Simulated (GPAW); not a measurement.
MoPt: equation of state with r2SCAN

The system is MoPt.

```xyz
2
Lattice="2.8215 0.0000 0.0000 -1.4107 2.4435 0.0000 0.0000 0.0000 4.5271" Properties=species:S:1:pos:R:3 pbc="T T T"
Pt    0.0000    1.6290    2.2635
Mo    1.4107    0.8145    0.0000
```

The cell comes from a database or a generator and needn't be the stable form of this composition.

```
Program             : GPAW 26.7.0
Task                : equation of state
Functional          : r2SCAN
Potentials or basis : GPAW PAW data sets (gpaw-data 1.2.1)
Cutoff              : 600 eV
Basis               : pw
k mesh              : 9 × 9 × 5
Occupations         : fermi-dirac, width 0.05 eV
Spin                : no spin polarisation
```

The equilibrium volume is 15.32 Å³/atom (rough: see the caveat) and the bulk modulus at fixed shape and positions is 278 GPa (rough).

Energy against volume, from the lowest point:
```
volume (Å³/atom)  energy (meV/atom)
          14.669              25.82
          14.981               6.65
          15.293               0.00
          15.605               4.54
          15.917              18.89
          16.230              42.27
          16.542              73.52
```

Run time: 120 s on 4 MPI ranks on Arm Neoverse V2, with other jobs on the host, peak memory 0.58 GiB a rank.

Caveat: the cell was scaled at fixed shape and fractional positions, which overstates the stiffness of a crystal with free parameters, most of all of layers and chains; the PAW data sets were made with another functional, which shifts forces and pressure a little. The run has no spin-orbit coupling, so splittings on Pt are missing.
